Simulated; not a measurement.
## Sr₄Mg₇Sb₈: nudged elastic band, vacancy jump

Theory: DFT PBE, scalar-relativistic, plane waves, PAW. Settings: plane waves to 420 eV, k-mesh 4×4×4 (Γ-centred), Gaussian smearing 0.05 eV. Spin–orbit coupling is left out, which matters for the heavy elements here. No spin polarisation.

5 inner image(s), climbing immediate, force tolerance 0.05 eV/Å, at most 60 iterations, fixed cell. The cell carries a charge of -2 e on a uniform background, with no finite-size correction, so the barrier is rough in so small a cell.

Command:
```bash
dft run input.yaml --threads 4 --pin off --max-ram 9216MiB --backend cpu --events-out ev --progress --plain --runs-dir out
```

Input:
```yaml
crystal:
  lattice:
    - [-2.3733958886, 4.1108422656, -7.8786605266]
    - [-2.3733958886, 4.1108422656, 7.8786605266]
    - [9.4935835546, 0.0, 0.0]
  atoms:
    - { symbol: Sr, position: [0.0013312331, -0.0065424394, 0.0031279118] }
    - { symbol: Sr, position: [0.5096703512, 0.5017966787, 0.0031279118] }
    - { symbol: Sr, position: [-0.0006669339, -0.0047573709, 0.4945756951] }
    - { symbol: Sr, position: [0.5055726392, 0.4940676277, 0.4996402669] }
    - { symbol: Mg, position: [0.5200173779, 0.1591048286, 0.1791222065] }
    - { symbol: Mg, position: [0.0044877642, 0.6382158553, 0.6607716609] }
    - { symbol: Mg, position: [0.5225558055, 0.1562838967, 0.6607716609] }
    - { symbol: Mg, position: [0.9870567733, 0.3684028942, 0.3250109386] }
    - { symbol: Mg, position: [0.4566080444, 0.8379541654, 0.3250109386] }
    - { symbol: Mg, position: [0.9852575443, 0.3658432426, 0.851100787] }
    - { symbol: Mg, position: [0.4799819243, 0.851495122, 0.8314770463] }
    - { symbol: Sb, position: [0.2178081082, 0.4475326736, 0.1653407818] }
    - { symbol: Sb, position: [0.7024468988, 0.9667932539, 0.1692401527] }
    - { symbol: Sb, position: [0.2007911126, 0.4596713082, 0.6655980782] }
    - { symbol: Sb, position: [0.70592677, 0.9648069656, 0.6655980782] }
    - { symbol: Sb, position: [0.7997981509, 0.5433076169, 0.3314814468] }
    - { symbol: Sb, position: [0.2881738298, 0.0316832958, 0.3314814468] }
    - { symbol: Sb, position: [0.7973663863, 0.5414154002, 0.8387817865] }
    - { symbol: Sb, position: [0.2962417453, 0.0358327927, 0.832074538] }
total_charge: -2
basis:
  ecutwfc: 420
kpoints:
  mp_grid: { grid: [4, 4, 4] }
hamiltonian:
  xc: pbe
scf:
  occupations: { method: gaussian, width: 0.05 }
output:
  forces: true
neb:
  images: 5
  f_tol: 0.05
  max_iterations: 60
  order_check: false
  final_atoms:
    - { symbol: Sr, position: [0.0006669442, 0.0047573822, 0.0054243264] }
    - { symbol: Sr, position: [0.4944273645, 0.5059323548, 0.0003597193] }
    - { symbol: Sr, position: [-0.0013311876, 0.00654247, 0.4968720955] }
    - { symbol: Sr, position: [0.4903296255, 0.4982032831, 0.4968720955] }
    - { symbol: Mg, position: [0.5433919675, 0.1620458489, 0.174989051] }
    - { symbol: Mg, position: [0.0147424453, 0.6341567627, 0.648899208] }
    - { symbol: Mg, position: [0.520018104, 0.1485048568, 0.6685229607] }
    - { symbol: Mg, position: [1.0129432022, 0.6315970835, 0.174989051] }
    - { symbol: Mg, position: [0.4799826061, 0.8408951631, 0.3208777692] }
    - { symbol: Mg, position: [0.9955122454, 0.3617841452, 0.839228354] }
    - { symbol: Mg, position: [0.4774442088, 0.8437161086, 0.839228354] }
    - { symbol: Sb, position: [0.2002018477, 0.4566923888, 0.1685185472] }
    - { symbol: Sb, position: [0.7118261584, 0.9683166995, 0.1685185472] }
    - { symbol: Sb, position: [0.2026336067, 0.458584619, 0.6612182257] }
    - { symbol: Sb, position: [0.7037582623, 0.964167196, 0.6679254583] }
    - { symbol: Sb, position: [0.7821918708, 0.5524673435, 0.3346592142] }
    - { symbol: Sb, position: [0.2975531026, 0.0332067457, 0.3307598483] }
    - { symbol: Sb, position: [0.7992088721, 0.5403286924, 0.8344019205] }
    - { symbol: Sb, position: [0.2940732282, 0.0351930484, 0.8344019205] }
  climbing: immediate
```

Output (its end):
```
...
    - { symbol: Mg, position: [0.5231135207520999, 0.15752857777467755, 0.17902037253215308] }
    - { symbol: Mg, position: [0.005918554843527268, 0.6386601197578257, 0.6580711289180425] }
    - { symbol: Mg, position: [0.5220786098654484, 0.14864306957863002, 0.6630591557615627] }
    - { symbol: Mg, position: [0.9999999787841387, 0.4999999707609432, 0.2499999690994678] }
    - { symbol: Mg, position: [0.47688645980503497, 0.8424714254810236, 0.3209796254919045] }
    - { symbol: Mg, position: [0.9940814687672879, 0.36133987868279166, 0.8419288770534644] }
    - { symbol: Mg, position: [0.4779213780086232, 0.8513569328796263, 0.8369408442210362] }
    - { symbol: Sb, position: [0.23159103476599646, 0.44669343114624865, 0.16046044873327206] }
    - { symbol: Sb, position: [0.7137041218518788, 0.9822151141081489, 0.1692542729468014] }
    - { symbol: Sb, position: [0.19687693853971835, 0.4643201509871421, 0.6569459169541968] }
    - { symbol: Sb, position: [0.7058473911866378, 0.9606912235181447, 0.666822634934643] }
    - { symbol: Sb, position: [0.7684089836586624, 0.5533065649805512, 0.33953955915206774] }
    - { symbol: Sb, position: [0.2862958718556464, 0.017784907458217092, 0.3307457326765745] }
    - { symbol: Sb, position: [0.8031230783317465, 0.5356798391889601, 0.8430540869130765] }
    - { symbol: Sb, position: [0.2941526002170708, 0.03930878955203129, 0.833177367326606] }
```

The calculation finished and met its thresholds.

Final band:

| image | s (Å) | ΔE (eV) |
| --- | --- | --- |
| 0 | 0.000 | 0.000 |
| 1 | 0.551 | 0.123 |
| 2 | 1.103 | 0.441 |
| 3 | 1.654 | 0.619 |
| 4 | 2.205 | 0.441 |
| 5 | 2.756 | 0.123 |
| 6 | 3.307 | 0.000 |

Highest image over the start 0.619 eV, over the end 0.619 eV. The order of the saddle wasn't checked, and a path that keeps a symmetry can read too high.

By iteration:

| iteration | largest band force component (eV/Å) | highest image (eV) |
| --- | --- | --- |
| 1 | 2.024 | 1.231 |
| 2 | 0.298 | 0.653 |
| 3 | 0.078 | 0.623 |
| 4 | 0.010 | 0.619 |

Images of the last band (Å, true forces in eV/Å):

```xyz
19
Lattice="-2.373 4.111 -7.879 -2.373 4.111 7.879 9.494 0.000 0.000" Properties=species:S:1:pos:R:3:forces:R:3 pbc="T T T" image=0 dE_eV=0.0000
Sr    0.042   -0.021   -0.062   -0.002    0.000    0.002
Sr   -2.371    4.158   -0.062   -0.001   -0.002    0.002
Sr    4.708   -0.022   -0.032    0.005    0.003    0.008
Sr    2.371    4.109   -0.091    0.002    0.001   -0.003
Mg    0.089    2.792   -2.844    0.003    0.002    0.000
Mg    4.748    2.642    4.993   -0.007    0.000   -0.006
Mg    4.662    2.791   -2.886   -0.004   -0.006   -0.006
Mg   -0.132    5.572   -4.874   -0.009   -0.001    0.012
Mg    0.013    5.322    3.004   -0.005   -0.007    0.012
Mg    4.873    5.554   -4.880    0.009    0.005    0.009
Mg    4.734    5.473    2.927    0.005    0.003   -0.005
Sb   -0.009    2.735    1.810   -0.002   -0.001   -0.001
Sb   -2.355    6.862    2.083   -0.005   -0.003   -0.002
Sb    4.751    2.715    2.040    0.003    0.003   -0.007
Sb    2.354    6.868    2.040    0.004    0.001   -0.007
Sb   -0.041    5.521   -2.021    0.001    0.001   -0.007
Sb    2.388    1.315   -2.021    0.001    0.001   -0.007
Sb    4.786    5.504   -2.017    0.003    0.002    0.000
Sb    7.111    1.365   -2.052   -0.002   -0.001    0.006
19
Lattice="-2.373 4.111 -7.879 -2.373 4.111 7.879 9.494 0.000 0.000" Properties=species:S:1:pos:R:3:forces:R:3 pbc="T T T" image=1 dE_eV=0.1228
Sr    0.069   -0.028   -0.089   -0.022    0.021    0.005
Sr   -2.455    4.178   -0.017    0.016   -0.002   -0.008
Sr    4.702    0.017    0.012   -0.004   -0.006   -0.008
Sr    2.438    4.055   -0.078   -0.053    0.026   -0.005
Mg    0.105    2.794   -2.834   -0.010    0.010    0.043
Mg    4.736    2.634    5.022   -0.014    0.005    0.033
Mg    4.696    2.766   -2.934   -0.025    0.018    0.020
Mg   -0.433    5.732   -4.592    0.291   -0.167   -0.260
Mg   -0.027    5.386    2.937    0.012   -0.010    0.035
Mg    4.820    5.549   -4.931    0.005    0.001    0.037
Mg    4.770    5.469    2.935   -0.031    0.012    0.017
Sb   -0.079    2.776    1.758   -0.003   -0.001    0.051
Sb   -2.394    6.968    2.121   -0.001   -0.009    0.007
Sb    4.657    2.699    2.105   -0.006    0.009    0.001
Sb    2.379    6.855    2.002   -0.026    0.018    0.019
Sb   -0.001    5.487   -1.849   -0.056    0.034   -0.076
Sb    2.417    1.287   -2.079   -0.025    0.026    0.038
Sb    4.800    5.492   -2.064   -0.030    0.006    0.043
Sb    7.125    1.367   -2.033   -0.017    0.008    0.007
19
Lattice="-2.373 4.111 -7.879 -2.373 4.111 7.879 9.494 0.000 0.000" Properties=species:S:1:pos:R:3:forces:R:3 pbc="T T T" image=2 dE_eV=0.4407
Sr    0.074   -0.038   -0.087   -0.019    0.019   -0.005
Sr   -2.496    4.192    0.009   -0.013    0.005   -0.008
Sr    4.691    0.036    0.044   -0.004    0.006   -0.005
Sr    2.487    4.030   -0.057   -0.037    0.014   -0.007
Mg    0.101    2.794   -2.856   -0.003    0.008    0.052
Mg    4.729    2.638    5.006   -0.011    0.002    0.043
Mg    4.705    2.758   -2.945   -0.023    0.015    0.013
Mg   -0.803    5.937   -4.267    0.372   -0.233   -0.324
Mg   -0.059    5.413    2.902    0.010    0.002    0.035
Mg    4.792    5.559   -4.964   -0.003   -0.005    0.036
Mg    4.787    5.465    2.937   -0.025    0.012    0.016
Sb   -0.101    2.794    1.711   -0.039    0.023    0.038
Sb   -2.413    6.992    2.127   -0.017    0.038    0.027
Sb    4.646    2.705    2.117   -0.039    0.003    0.023
Sb    2.381    6.850    1.999   -0.022    0.017    0.012
Sb    0.049    5.455   -1.736   -0.058    0.033   -0.027
Sb    2.421    1.269   -2.103   -0.023    0.034    0.035
Sb    4.813    5.495   -2.092   -0.037    0.001    0.039
Sb    7.125    1.368   -2.020   -0.011    0.005    0.007
19
Lattice="-2.373 4.111 -7.879 -2.373 4.111 7.879 9.494 0.000 0.000" Properties=species:S:1:pos:R:3:forces:R:3 pbc="T T T" image=3 dE_eV=0.6191
Sr    0.068   -0.043   -0.070   -0.007    0.004   -0.002
Sr   -2.508    4.198    0.033    0.002    0.001    0.000
Sr    4.678    0.043    0.070    0.007   -0.004    0.002
Sr    2.508    4.023   -0.033   -0.002   -0.001    0.000
Mg    0.084    2.798   -2.880   -0.005    0.003    0.008
Mg    4.718    2.650    4.985   -0.006    0.004    0.005
Mg    4.703    2.757   -2.942   -0.001   -0.001   -0.003
Mg   -1.187    6.166   -3.939    0.000    0.000    0.000
Mg   -0.084    5.424    2.880    0.005   -0.003   -0.008
Mg    4.776    5.572   -4.985    0.006   -0.004   -0.005
Mg    4.791    5.464    2.942    0.001    0.001    0.003
Sb   -0.086    2.788    1.695   -0.003    0.003    0.002
Sb   -2.418    6.972    2.116    0.001   -0.002   -0.002
Sb    4.667    2.718    2.107    0.003    0.002   -0.002
Sb    2.375    6.851    2.008   -0.007    0.006    0.002
Sb    0.086    5.433   -1.695    0.003   -0.003   -0.002
Sb    2.418    1.250   -2.116   -0.001    0.002    0.002
Sb    4.826    5.504   -2.107   -0.003   -0.002    0.002
Sb    7.118    1.371   -2.008    0.007   -0.006   -0.002
19
Lattice="-2.373 4.111 -7.879 -2.373 4.111 7.879 9.494 0.000 0.000" Properties=species:S:1:pos:R:3:forces:R:3 pbc="T T T" image=4 dE_eV=0.4407
Sr    0.056   -0.036   -0.044    0.004   -0.006    0.005
Sr   -2.487    4.192    0.057    0.037   -0.014    0.007
Sr    4.673    0.038    0.087    0.019   -0.019    0.005
Sr    2.496    4.030   -0.009    0.013   -0.005    0.008
Mg    0.059    2.808   -2.902   -0.010   -0.002   -0.035
Mg    4.701    2.663    4.964    0.003    0.005   -0.036
Mg    4.706    2.757   -2.937    0.025   -0.012   -0.016
Mg   -1.571    6.396   -3.612   -0.372    0.233    0.324
Mg   -0.101    5.427    2.856    0.003   -0.008   -0.052
Mg    4.765    5.583   -5.006    0.011   -0.002   -0.043
Mg    4.789    5.464    2.945    0.023   -0.015   -0.013
Sb   -0.049    2.767    1.736    0.058   -0.033    0.027
Sb   -2.421    6.953    2.103    0.023   -0.034   -0.035
Sb    4.681    2.726    2.092    0.037   -0.001   -0.039
Sb    2.368    6.853    2.020    0.011   -0.005   -0.007
Sb    0.101    5.428   -1.711    0.039   -0.023   -0.038
Sb    2.413    1.230   -2.127    0.017   -0.038   -0.027
Sb    4.847    5.516   -2.117    0.039   -0.003   -0.023
Sb    7.112    1.371   -1.999    0.022   -0.017   -0.012
19
Lattice="-2.373 4.111 -7.879 -2.373 4.111 7.879 9.494 0.000 0.000" Properties=species:S:1:pos:R:3:forces:R:3 pbc="T T T" image=5 dE_eV=0.1228
Sr    0.044   -0.017   -0.012    0.004    0.006    0.008
Sr   -2.438    4.167    0.078    0.053   -0.026    0.005
Sr    4.678    0.028    0.089    0.022   -0.021   -0.005
Sr    2.455    4.044    0.017   -0.016    0.002    0.008
Mg    0.027    2.836   -2.937   -0.012    0.010   -0.035
Mg    4.674    2.673    4.931   -0.005   -0.001   -0.037
Mg    4.724    2.752   -2.935    0.031   -0.012   -0.017
Mg   -1.940    6.600   -3.287   -0.291    0.167    0.260
Mg   -0.105    5.428    2.834    0.010   -0.010   -0.043
Mg    4.758    5.588   -5.022    0.014   -0.005   -0.033
Mg    4.797    5.456    2.934    0.025   -0.018   -0.020
Sb    0.001    2.735    1.849    0.056   -0.034    0.076
Sb   -2.417    6.935    2.079    0.025   -0.026   -0.038
Sb    4.693    2.729    2.064    0.030   -0.006   -0.043
Sb    2.368    6.855    2.033    0.017   -0.008   -0.007
Sb    0.079    5.446   -1.758    0.003    0.001   -0.051
Sb    2.394    1.254   -2.121    0.001    0.009   -0.007
Sb    4.836    5.522   -2.105    0.006   -0.009   -0.001
Sb    7.115    1.367   -2.002    0.026   -0.018   -0.019
19
Lattice="-2.373 4.111 -7.879 -2.373 4.111 7.879 9.494 0.000 0.000" Properties=species:S:1:pos:R:3:forces:R:3 pbc="T T T" image=6 dE_eV=0.0000
Sr    0.039    0.022    0.032   -0.005   -0.003   -0.008
Sr   -2.371    4.112    0.091   -0.002   -0.001    0.003
Sr    4.705    0.021    0.062    0.002    0.000   -0.002
Sr    2.371    4.064    0.062    0.001    0.002   -0.002
Mg   -0.013    2.900   -3.004    0.005    0.007   -0.012
Mg    4.620    2.668    4.880   -0.009   -0.005   -0.009
Mg    4.760    2.748   -2.927   -0.005   -0.003    0.005
Mg   -2.242    6.760   -3.004    0.009    0.001   -0.012
Mg   -0.089    5.430    2.844   -0.003   -0.002    0.000
Mg    4.746    5.580   -4.993    0.007    0.000    0.006
Mg    4.832    5.431    2.886    0.004    0.006    0.006
Sb    0.041    2.700    2.021   -0.001   -0.001    0.007
Sb   -2.388    6.907    2.021   -0.001   -0.001    0.007
Sb    4.708    2.718    2.017   -0.003   -0.002    0.000
Sb    2.382    6.857    2.052    0.002    0.001   -0.006
Sb    0.009    5.487   -1.810    0.002    0.001    0.001
Sb    2.355    1.360   -2.083    0.005    0.003    0.002
Sb    4.742    5.507   -2.040   -0.003   -0.003    0.007
Sb    7.140    1.354   -2.040   -0.004   -0.001    0.007
```

Timing: one of the runs behind this, the PBE path search (19 atoms in its input), needed 14 min on 4 threads (processor not recorded). The program was a development build.
